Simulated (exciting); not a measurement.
Set up this calculation in exciting sodium, as the native input.

| Property | Result |
| --- | --- |
| Task | single point |
| Functional | LDA-PZ |
| Potentials or basis | all-electron LAPW+lo, shipped species files, valence relativity iora* |
| rgkmax | 9 |
| k mesh | 8 × 8 × 5 |
| Occupations | gaussian, width 0.05 eV |
| Spin | no spin polarisation |
| outputlevel | high |
| gmaxvr (cutoff of density and potential) | 14 1/bohr |
| lmaxapw (and lmaxmat) | 10 |
| lmaxvr | 8 |
| nempty | 22 |
| Valence relativity | iora* |
| epsengy | 1e-05 Ha |
| epspot | 1e-05 Ha |
| maxscl | 60 |
| Muffin-tin radii | Bi 2.3, Rh 2.3 bohr |

Crystal: BiRh.

```
Bi Rh
1.0
     4.09400    0.00000    0.00000
    -2.04700    3.54551    0.00000
     0.00000    0.00000    5.66300
Bi Rh
2 2
Cartesian
  2.0470 1.1818 4.2473
  0.0000 2.3637 1.4158
  0.0000 0.0000 2.8315
  0.0000 0.0000 0.0000
```

One way to write it, as run:

input.xml

```xml
<input>
  <title>BiRh</title>
  <structure speciespath="./" tshift="false">
    <crystal scale="1.88972612463">
      <basevect>4.094000000000 0.000000000000 0.000000000000</basevect>
      <basevect>-2.047000000000 3.545508003100 0.000000000000</basevect>
      <basevect>0.000000000000 0.000000000000 5.663000000000</basevect>
    </crystal>
    <species speciesfile="Bi.xml" rmt="2.3">
      <atom coord="0.666666666700 0.333333333300 0.750000000000"/>
      <atom coord="0.333333333300 0.666666666700 0.250000000000"/>
    </species>
    <species speciesfile="Rh.xml" rmt="2.3">
      <atom coord="0.000000000000 0.000000000000 0.500000000000"/>
      <atom coord="0.000000000000 0.000000000000 0.000000000000"/>
    </species>
  </structure>
  <groundstate do="fromscratch" ngridk="8 8 5" rgkmax="9" gmaxvr="14" lmaxapw="10" lmaxmat="10" lmaxvr="8" xctype="LDA_PZ" stype="Gaussian" swidth="0.00183747" nempty="22" ValenceRelativity="iora*" epsengy="1e-05" epspot="1e-05" maxscl="60" tforce="true" outputlevel="high"/>
</input>
```

Potentials or basis: all-electron LAPW+lo, shipped species files, valence relativity iora*.

The run is started by

```sh
$ OMP_NUM_THREADS=1 exciting_smp
```

Results of the run:

| Item | Value |
| --- | --- |
| Band gap on the k mesh | none (metal or under the smearing width) |
| All electrons inside the program's atomic spheres | Bi 79.85; Rh 43.29 (radii Bi 2.3, Rh 2.3 bohr) |

Caveat: spin-orbit coupling is left out, which moves the levels of the heavy elements.

Wall time 7.5 min on 1 thread of Arm Neoverse V2, on a shared host, peak memory 0.21 GiB.
